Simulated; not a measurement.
Input for the program (plane-wave DFT, PAW):

```yaml
crystal:
  lattice:
    - [4.07, 0.0, 0.0]
    - [0.0, 4.105, 0.0]
    - [0.0, 0.0, 6.31]
  atoms:
    - { symbol: Cu, position: [0.0, 0.5, 0.105], spin: 1.0 }
    - { symbol: Cu, position: [0.5, 0.0, 0.895], spin: 1.0 }
    - { symbol: Ag, position: [0.5, 0.5, 0.449] }
    - { symbol: Ag, position: [0.0, 0.0, 0.551] }
    - { symbol: Se, position: [0.5, 0.5, 0.873] }
    - { symbol: Se, position: [0.0, 0.0, 0.127] }
basis:
  ecutwfc: 500
kpoints:
  mp_grid: { grid: [4, 4, 4] }
hamiltonian:
  xc: r2scan
scf:
  occupations: { method: gaussian, width: 0.1 }
  lower_state_search: "off"
output:
  forces: true
  stress: true
  eigenvalues: true
  populations: true
magnetization:
  spin_polarized: true
```

Launched with
```bash
dft run input.yaml --threads 1 --pin off --max-ram 2560MiB --backend cpu --events-out ev --progress --plain --runs-dir out
```

Level of theory: DFT r2SCAN, scalar-relativistic, plane waves, PAW.

Abridged output:

```
Pseudopotentials: kind: paw
Pseudopotential: Cu, paw, valence charge 19, recommended cutoff 500 eV (meta_gga)
Pseudopotential: Ag, paw, valence charge 19, recommended cutoff 500 eV (meta_gga)
Pseudopotential: Se, paw, valence charge 16, recommended cutoff 500 eV (meta_gga)
Functional definition: r2SCAN
Crystal: 6 atoms, lattice volume = 105.423 Å³
Basis set: ecut = 500 eV, 2691 PW (Γ), exchange–correlation on 120×120×192 points (64 copies of the dense FFT grid, shifted against one another)
Bands: 66, of which v1, the nominal top of the filled ones, is band 54 counted from 1 (53 counted from 0)
Symmetry: 8 space group operations
Space group: Pmmn (ITA 59), of the structure as read, at distance tolerance 4.7e-5 Å
Magnetic group: BNS 59.405 (UNI 503), of the structure as read, at distance tolerance 4.7e-5 Å
k-points: 27 of 64
Initial density: superposition of atomic densities (chi_scale 0.1, normalization cell, long waves kept (reshape's long-wave potential 0.09 eV rms))
Starting moments: Σ|m| = 2 μB on 2 of 6 sites
Initial wavefunctions: pseudopotential atomic-orbital guess
Functional: x = r2scan, c = r2scan; τ floored in thin density (d = 2e-4 eV/Å³)
SCF iter   1: F=-39422.560029 eV  HF=-39423.031731 eV  |F-HF|=4.72e-1  |Δ(HF+E_count)|=         —  Δρ=6.58e-2 (↑6.58e-2 ↓4.42e-2) dr2=1.55e0  dr2_τ=2.76e-2  dr2_m=2.72e0  M=0.284 μB ∫|m|=0.566 μB  β_m=0.30  ethr=1.43e-3  ⟨swp⟩=1.8  Hψ=17221  notcnv=0
spin=Collinear: Kerker preconditioning applied to the charge; magnetization (m = ρ↑ − ρ↓) channel mixes plain (no charge-response kernel on spin).
SCF iter   2: F=-39423.223614 eV  HF=-39423.268303 eV  |F-HF|=4.47e-2  |Δ(HF+E_count)|=   2.37e-1  Δρ=4.44e-2 (↑4.44e-2 ↓4.09e-2) dr2=5.84e-1  dr2_τ=1.28e-2  dr2_m=1.65e0  M=0.203 μB ∫|m|=0.428 μB  β_m=0.30  ethr=1.43e-3  ⟨swp⟩=2.0  Hψ=4593  notcnv=0  κ⁻¹=1.0e0(r=1)
spin=Collinear: Resta preconditioning applied to the charge; magnetization (m = ρ↑ − ρ↓) channel mixes plain (no charge-response kernel on spin).
SCF iter   3: F=-39423.335926 eV  HF=-39423.379338 eV  |F-HF|=4.34e-2  |Δ(HF+E_count)|=   1.11e-1  Δρ=3.54e-2 (↑3.54e-2 ↓2.73e-2) dr2=3.12e-1  dr2_τ=6.23e-3  dr2_m=9.13e-1  M=0.180 μB ∫|m|=0.375 μB  β_m=0.30  ethr=5.41e-4  ⟨swp⟩=2.0  Hψ=4657  notcnv=0  defer=287  κ⁻¹=2.3e-1(r=2)
SCF iter   4: F=-39423.478985 eV  HF=-39423.415777 eV  |F-HF|=6.32e-2  |Δ(HF+E_count)|=   3.64e-2  Δρ=2.41e-2 (↑2.41e-2 ↓2.37e-2) dr2=3.91e-2  dr2_τ=3.73e-3  dr2_m=5.44e-1  M=0.128 μB ∫|m|=0.305 μB  β_m=0.30  ethr=2.89e-4  ⟨swp⟩=2.1  Hψ=4277  notcnv=0  defer=293  κ⁻¹=1.2e-2(r=3)
SCF iter   5: F=-39423.503116 eV  HF=-39423.457781 eV  |F-HF|=4.53e-2  |Δ(HF+E_count)|=   4.20e-2  Δρ=2.04e-2 (↑1.61e-2 ↓2.04e-2) dr2=1.57e-2  dr2_τ=2.00e-3  dr2_m=3.21e-1  M=0.098 μB ∫|m|=0.251 μB  β_m=0.30  ethr=3.62e-5  ⟨swp⟩=2.0  Hψ=6185  notcnv=0  defer=297  κ⁻¹=4.5e-4(r=4)
SCF iter   6: F=-39423.511299 eV  HF=-39423.486848 eV  |F-HF|=2.45e-2  |Δ(HF+E_count)|=   2.91e-2  Δρ=1.47e-2 (↑1.28e-2 ↓1.47e-2) dr2=4.61e-3  dr2_τ=1.10e-3  dr2_m=1.83e-1  M=0.088 μB ∫|m|=0.219 μB  β_m=0.30  ethr=1.46e-5  ⟨swp⟩=2.0  Hψ=4417  notcnv=0  defer=297  κ⁻¹=8.1e-5(r=5)
SCF iter   7: F=-39423.513026 eV  HF=-39423.499594 eV  |F-HF|=1.34e-2  |Δ(HF+E_count)|=   1.27e-2  Δρ=1.08e-2 (↑1.01e-2 ↓1.08e-2) dr2=1.71e-3  dr2_τ=6.40e-4  dr2_m=1.06e-1  M=0.077 μB ∫|m|=0.190 μB  β_m=0.30  ethr=4.26e-6  ⟨swp⟩=2.0  Hψ=6682  notcnv=0  defer=297  κ⁻¹=3.6e-5(r=6)
SCF iter   8: F=-39423.516066 eV  HF=-39423.507727 eV  |F-HF|=8.34e-3  |Δ(HF+E_count)|=   8.13e-3  Δρ=8.13e-3 (↑8.13e-3 ↓7.67e-3) dr2=1.65e-4  dr2_τ=3.65e-4  dr2_m=6.04e-2  M=0.071 μB ∫|m|=0.169 μB  β_m=0.41  ethr=1.58e-6  ⟨swp⟩=2.0  Hψ=6403  notcnv=0  defer=297
Mixer restart at iter 8: flushing history
spin-set hold released at iteration 8 (site moments contracting): the magnetisation degrees of freedom join the quasi-Newton model from the next iteration; the mixer history was flushed
SCF iter   9: F=-39423.517023 eV  HF=-39423.512274 eV  |F-HF|=4.75e-3  |Δ(HF+E_count)|=   4.55e-3  Δρ=5.53e-3 (↑5.53e-3 ↓4.87e-3) dr2=2.94e-4  dr2_τ=1.64e-4  dr2_m=2.61e-2  M=0.064 μB ∫|m|=0.149 μB  β_m=0.72  ethr=1.53e-7  ⟨swp⟩=2.0  Hψ=6406  notcnv=0  defer=297  κ⁻¹=1.0e0(r=1)
SCF iter  10: F=-39423.518589 eV  HF=-39423.515502 eV  |F-HF|=3.09e-3  |Δ(HF+E_count)|=   3.23e-3  Δρ=4.09e-4 (↑4.09e-4 ↓3.91e-4) dr2=1.48e-5  dr2_τ=1.62e-6  dr2_m=1.51e-4  M=0.040 μB ∫|m|=0.089 μB  β_m=1.20  ethr=1.53e-7  ⟨swp⟩=2.6  Hψ=6868  notcnv=0  defer=297  κ⁻¹=5.3e-3(r=2)
SCF iter  11: F=-39423.518904 eV  HF=-39423.517147 eV  |F-HF|=1.76e-3  |Δ(HF+E_count)|=   1.64e-3  Δρ=3.54e-4 (↑3.54e-4 ↓2.42e-4) dr2=1.91e-5  dr2_τ=6.65e-7  dr2_m=8.32e-5  M=0.030 μB ∫|m|=0.063 μB  β_m=0.96  ethr=1.37e-8  ⟨swp⟩=3.0  Hψ=7085  notcnv=0  defer=297  κ⁻¹=3.1e-4(r=3)
SCF iter  12: F=-39423.519161 eV  HF=-39423.518695 eV  |F-HF|=4.66e-4  |Δ(HF+E_count)|=   1.55e-3  Δρ=1.27e-4 (↑9.48e-5 ↓1.27e-4) dr2=3.95e-6  dr2_τ=1.24e-7  dr2_m=1.11e-5  M=0.015 μB ∫|m|=0.030 μB  β_m=1.19  ethr=1.37e-8  ⟨swp⟩=3.0  Hψ=7442  notcnv=0  defer=297  κ⁻¹=1.1e-4(r=4)
SCF iter  13: F=-39423.519234 eV  HF=-39423.519208 eV  |F-HF|=2.59e-5  |Δ(HF+E_count)|=   5.13e-4  Δρ=7.17e-5 (↑3.12e-5 ↓7.17e-5) dr2=6.69e-6  dr2_τ=1.55e-8  dr2_m=5.61e-7  M=0.003 μB ∫|m|=0.006 μB  β_m=0.65  ethr=3.65e-9  ⟨swp⟩=3.0  Hψ=8834  notcnv=0  defer=297  κ⁻¹=1.2e-5(r=5)
SCF iter  14: F=-39423.519238 eV  HF=-39423.519234 eV  |F-HF|=3.77e-6  |Δ(HF+E_count)|=   2.60e-5  Δρ=4.66e-5 (↑2.96e-5 ↓4.66e-5) dr2=4.26e-6  dr2_τ=5.38e-9  dr2_m=8.05e-8  M=0.001 μB ∫|m|=0.002 μB  β_m=0.30  ethr=3.65e-9  ⟨swp⟩=2.0  Hψ=6205  notcnv=0  defer=297  κ⁻¹=1.4e-6(r=6)
SCF iter  15: F=-39423.519240 eV  HF=-39423.519236 eV  |F-HF|=3.61e-6  |Δ(HF+E_count)|=   1.75e-6  Δρ=1.38e-5 (↑7.38e-6 ↓1.38e-5) dr2=2.08e-7  dr2_τ=1.07e-9  dr2_m=8.61e-8  M=0.001 μB ∫|m|=0.002 μB  β_m=0.30  ethr=3.65e-9  ⟨swp⟩=2.0  Hψ=5540  notcnv=0  defer=297  κ⁻¹=3.3e-7(r=7)
SCF iter  16: F=-39423.519240 eV  HF=-39423.519240 eV  |F-HF|=3.28e-7  |Δ(HF+E_count)|=   3.85e-6  Δρ=7.42e-6 (↑7.42e-6 ↓4.35e-6) dr2=5.97e-8  dr2_τ=2.46e-10  dr2_m=9.90e-9  M=0.000 μB ∫|m|=0.001 μB  β_m=1.20  ethr=9.26e-11  ⟨swp⟩=9.2  Hψ=17109  notcnv=0  κ⁻¹=1.2e-7(r=8)
SCF iter  17: F=-39423.519240 eV  HF=-39423.519240 eV  |F-HF|=3.91e-8  |Δ(HF+E_count)|=   3.25e-7  Δρ=6.85e-6 (↑4.61e-6 ↓6.85e-6) dr2=8.88e-8  dr2_τ=1.16e-10  dr2_m=1.47e-9  M= 0.000 μB ∫|m|=0.000 μB  β_m=0.81  ethr=5.52e-11  ⟨swp⟩=4.5  Hψ=13297  notcnv=0  κ⁻¹=1.2e-7(r=8)
SCF iter  18: F=-39423.519240 eV  HF=-39423.519240 eV  |F-HF|=7.22e-8  |Δ(HF+E_count)|=   1.33e-8  Δρ=3.68e-6 (↑1.54e-6 ↓3.68e-6) dr2=1.98e-8  dr2_τ=3.60e-11  dr2_m=1.49e-9  M= 0.000 μB ∫|m|=0.000 μB  β_m=1.20  ethr=5.52e-11  ⟨swp⟩=3.1  Hψ=9716  notcnv=0  κ⁻¹=1.5e-5(r=8)
SCF iter  19: F=-39423.519240 eV  HF=-39423.519240 eV  |F-HF|=4.79e-8  |Δ(HF+E_count)|=   3.50e-8  Δρ=1.48e-6 (↑1.48e-6 ↓9.65e-7) dr2=5.32e-10  dr2_τ=1.14e-11  dr2_m=1.33e-9  M= 0.000 μB ∫|m|=0.000 μB  β_m=1.20  ethr=1.84e-11  ⟨swp⟩=3.0  Hψ=9637  notcnv=0  κ⁻¹=2.1e-6(r=8)
SCF iter  20: F=-39423.519240 eV  HF=-39423.519240 eV  |F-HF|=1.49e-8  |Δ(HF+E_count)|=   3.84e-8  Δρ=9.81e-7 (↑9.81e-7 ↓3.11e-7) dr2=4.57e-10  dr2_τ=2.68e-12  dr2_m=2.84e-10  M= 0.000 μB ∫|m|=0.000 μB  β_m=0.99  ethr=1.00e-12  ⟨swp⟩=1.0  Hψ=10165  notcnv=0  κ⁻¹=9.1e-6(r=8)
SCF iter  21: F=-39423.519240 eV  HF=-39423.519240 eV  |F-HF|=1.83e-9  |Δ(HF+E_count)|=   1.52e-8  Δρ=3.18e-7 (↑3.18e-7 ↓1.52e-7) dr2=5.07e-11  dr2_τ=4.67e-13  dr2_m=2.83e-11  M= 0.000 μB ∫|m|=0.000 μB  ethr=1.00e-12  ⟨swp⟩=1.0  Hψ=9965  notcnv=0
WARN: the starting moments were not kept: the SCF closed with an absolute magnetisation of 5.1e-5 μB, where they sum to 2 μB in size (2 sites). That is at most 0.1 of that sum. Measured as dr2_m measures the in/out step, that magnetisation stands 7.6e-10 eV from none, at or under the dr2_threshold of 1.0e-7 eV: it is no larger than a step whose dr2_m would equal this threshold. The system may hold no moment; this SCF shows only that its start led to no more than that. To try another start: raise the starting moments (crystal.atoms[].spin, magnetization.per_species, magnetization.initial_magnetization, or on a non-collinear deck that types none of these the spinor_matrix: blocks that start it ...
SCF 1 converged in 21 iterations: F = -39423.519240 eV  dr2 = 5.07e-11
this state was not tested for a lower state beside it, because the mixer in use, unlike msr1, does not test its closes by its own steps (another_mixer; see scf.mixing.algorithm and scf.lower_state_search)
SCF converged after 21 iterations
Magnetization:  0.0000 μB (54.0000 up, 54.0000 down)
Absolute magnetization: 0.0001 μB (∫|ρ↑−ρ↓|, with the PAW one-centre terms)
Spin contamination: 0.0000 ħ² per cell (⟨S²⟩ above its minimum at these occupations)
Per-site moments (μB) at R_I (Å): [(-8.77770232e-6, 0.84859052), (-8.77770232e-6, 0.84859052), (3.80131356e-7, 1.10361899), (3.80131356e-7, 1.103619), (-4.70279137e-6, 0.84859052), (-4.70279137e-6, 0.84859052)]
Free energy (F): -39423.519240 eV
Harris-Foulkes:  -39423.519240 eV  (|F-HF|=1.83e-9)
Internal energy: -39423.510520 eV  (E = F + TS)
E sigma→0 (E₀):  -39423.514880 eV
Entropy (-TS):   -0.008721 eV (-1.453 meV/atom)
Fermi energy:    13.647976 eV
--- Per-component energies (eV) ---
  E_band       = -2196.683458
  E_kinetic    = 1906.893601
  E_local      = -19818.493544  (includes V_loc(G=0)·N_el)
  E_nonlocal   = -219.277089
  E_hartree    = 9150.581585
  E_xc         = -723.378270
  E_vxc        = -989.755821  (∫ρ·V_xc dr)
  E_paw        = -15063.038584  (= ΣΔE_a)
  E_vpaw       = -1443.373835  (= ΣTr[D̂ρ^β])
  E_aug_tail   = 0.000001  (compensation charges beyond the density's cutoff)
  E_vtau       = 66.160797  (kinetic-family band-sum trace: ∫τ·v_τ [+ j·A + Jᵃ·Aᵃ] dr)
  E_ewald      = -14651.647842
  E_core_change = -5.150378  (= ΣΔE_core)
  E_smearing   = -0.008721  (= −TS)
--- Forces (eV/Å), atoms counted from 1 ---
  atom   1  Cu     0.00000000     0.00000000     0.54488472
  atom   2  Cu     0.00000000     0.00000000    -0.54488472
  atom   3  Ag     0.00000000     0.00000000    -0.04269813
  atom   4  Ag     0.00000000     0.00000000     0.04269813
  atom   5  Se     0.00000000     0.00000000    -2.66091893
  atom   6  Se     0.00000000     0.00000000     2.66091893
--- Stress (GPa, compression-positive) ---
        6.230010       0.000000       0.000000
        0.000000      52.330894       0.000000
        0.000000       0.000000       3.149334
  P = ⅓ Tr σ = 20.5701 GPa (205.701 kbar)
--- Band table (eV; the first three rows and the last of 54) ---
  k-point 0 ↑: bands = ["-103.3917", "-103.3913", "-80.9545", "-80.9463", "-59.4956", "-59.4924", "-59.1423", "-59.1392", "-59.1183", "-59.1174", "-43.6134", "-43.6088", "-43.6047", "-43.6030", "-43.5576", "-43.5460", "-35.5958", "-35.5948", "-35.5662", "-35.5640", "-35.5164", "-35.5142", "-35.4987", "-35.4951", "-35.4946", "-35.4937", "-2.6997", "-0.8417", "7.4353", "7.8384", "7.9404", "8.0450", "8.0913", "8.2578", "8.2599", "8.3249", "8.3534", "9.0566", "9.1755", "9.2461", "9.2475", "9.4096", "9.7162", "9.7554", "9.7860", "10.0274", "10.0752", "10.2992", "10.4556", "10.7419", "10.8900", "11.6168", "12.2057", "13.0813", "13.5030", "15.7625", "16.8603", "18.6683", "18.9053", "18.9417", "20.6 ...
  k-point 1 ↑: bands = ["-103.3917", "-103.3913", "-80.9545", "-80.9463", "-59.4956", "-59.4924", "-59.1423", "-59.1392", "-59.1183", "-59.1174", "-43.6134", "-43.6088", "-43.6047", "-43.6030", "-43.5576", "-43.5460", "-35.5958", "-35.5948", "-35.5662", "-35.5640", "-35.5164", "-35.5142", "-35.4987", "-35.4951", "-35.4946", "-35.4937", "-2.6768", "-0.8632", "7.1410", "7.6980", "7.7085", "8.0036", "8.0493", "8.0523", "8.2235", "8.6256", "8.6321", "9.1414", "9.2383", "9.3914", "9.4394", "9.5323", "9.6279", "9.7736", "9.8060", "9.8895", "10.1070", "10.2810", "10.3968", "10.9548", "11.1401", "11.5423", "12.0283", "13.4347", "13.6299", "15.7278", "16.5105", "18.0756", "18.4845", "18.6624", "20.13 ...
  k-point 2 ↑: bands = ["-103.3917", "-103.3913", "-80.9545", "-80.9463", "-59.4956", "-59.4924", "-59.1423", "-59.1392", "-59.1183", "-59.1174", "-43.6134", "-43.6088", "-43.6047", "-43.6030", "-43.5576", "-43.5460", "-35.5958", "-35.5948", "-35.5663", "-35.5640", "-35.5164", "-35.5142", "-35.4987", "-35.4951", "-35.4946", "-35.4937", "-2.6531", "-0.8855", "6.9709", "7.4559", "7.5872", "7.9678", "7.9901", "8.0536", "8.1920", "8.8591", "9.0646", "9.0941", "9.1282", "9.3358", "9.3741", "9.5850", "9.5949", "9.6902", "9.9403", "10.1164", "10.1466", "10.2541", "10.3135", "11.3686", "11.3905", "11.4645", "11.7914", "13.3407", "14.5813", "15.2672", "15.7409", "17.7662", "18.2237", "18.6622", "19.9 ...
  k-point 26 ↓: bands = ["-103.3922", "-103.3922", "-80.9504", "-80.9504", "-59.4954", "-59.4954", "-59.1409", "-59.1409", "-59.1179", "-59.1179", "-43.6147", "-43.6147", "-43.6067", "-43.6067", "-43.5466", "-43.5466", "-35.5884", "-35.5884", "-35.5649", "-35.5649", "-35.5154", "-35.5154", "-35.4962", "-35.4962", "-35.4924", "-35.4924", "-0.9655", "-0.9655", "5.2425", "5.2425", "7.2437", "7.2437", "7.7026", "7.7026", "8.3972", "8.3972", "8.7802", "8.7802", "9.2280", "9.2280", "9.2415", "9.2415", "9.7571", "9.7571", "10.3336", "10.3336", "10.3815", "10.3815", "10.8306", "10.8306", "11.9014", "11.9014", "12.1532", "12.1532", "16.2976", "16.2976", "16.8469", "16.8469", "18.4461", "18.4461", "20 ...
--- Löwdin populations: 6 sites ---
  site symbol q [e]    m [muB]
     0     Cu     18.3916     0.0000
     1     Cu     18.3916     0.0000
     2     Ag     18.6552     0.0000
     3     Ag     18.6552     0.0000
     4     Se     16.6898     0.0000
     5     Se     16.6898     0.0000
  spilling = 0.004879 (of n_electrons = 108.000000)
```

The calculation finished and met its thresholds.

Time: 120 s on 1 thread of Intel(R) Xeon(R) Platinum 8488C (Sapphire Rapids), with other jobs on the host, peak memory 0.85 GiB.

The k mesh is coarse.